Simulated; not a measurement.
NiI2:

```
I Ni
1.0
     1.94600    1.12352    6.54467
    -1.94600    1.12352    6.54467
     0.00000   -2.24705    6.54467
I Ni
2 1
Cartesian
  0.0000 0.0000 14.7255
  0.0000 0.0000 4.9085
  0.0000 0.0000 0.0000
```

Alike in all runs: program unnamed; functional PBEsol; potentials or basis built-in PAW; cutoff 420 eV (not typed: the program's choice for these potentials); k mesh 7 × 7 × 7; occupations fermi-dirac, width 0.05 eV.

**Question.** Only the start or the spin constraint differs. Which run ends lowest in energy?
A. collinear spin, ferromagnetic start of up to 1.5 μB; fixed moment 1.5
B. collinear spin, ferromagnetic start of up to 0.5 μB; fixed moment 0.5
C. collinear spin, ferromagnetic start of up to 0.8 μB; fixed moment 0.8
D. collinear spin, ferromagnetic start of up to 1 μB; fixed moment 1
E. collinear spin, ferromagnetic start of up to 1.2 μB; fixed moment 1.2
F. collinear spin, ferromagnetic start of up to 2 μB; fixed moment 2

**Answer.** F.

```tsv
start	free energy over the lowest (meV/atom)	net moment (μB)	site or absolute moments (μB)	gap
collinear spin, ferromagnetic start of up to 1.2 μB; fixed moment 1.2	25.5	1.20	I +0.10; Ni +0.89	-
collinear spin, ferromagnetic start of up to 2 μB; fixed moment 2	0.0	2.00	I +0.24; Ni +1.27	-
collinear spin, ferromagnetic start of up to 1.5 μB; fixed moment 1.5	10.2	1.50	I +0.15; Ni +1.05	-
collinear spin, ferromagnetic start of up to 0.2 μB; fixed moment 0.2	65.7	0.20	I +0.01; Ni +0.16	-
collinear spin, ferromagnetic start of up to 0.5 μB; fixed moment 0.5	58.4	0.50	I +0.03; Ni +0.40	-
collinear spin, ferromagnetic start of up to 0.8 μB; fixed moment 0.8	46.0	0.80	I +0.06; Ni +0.63	-
collinear spin, program default start; fixed moment 0	67.1	0.00	-	-
collinear spin, ferromagnetic start of up to 1 μB; fixed moment 1	36.1	1.00	I +0.08; Ni +0.76	-
```

All polarised runs hold their moment fixed, so the table maps the energy against it. A still lower state may exist.

Caveats: the cell is far from rest, so the order of the states can change on relaxing; the total moment is fixed, so each spin has its own Fermi level; forces of over 1 eV/Å show positions far from the minimum, so gaps and moduli don't describe the material at rest.

Cost: 8 timed runs behind this (PBEsol single point; inputs of 3 atoms) needed 3.3 to 7.3 s of wall time each (median 5.5 s), on 2 threads of Intel Xeon 6975P-C (Granite Rapids). Launch command: `dft run input.yaml --threads 2 --pin off --max-ram 5632MiB --backend cpu --events-out ev --progress --plain --runs-dir out`. The hosts were shared with other jobs. The program was a development build.
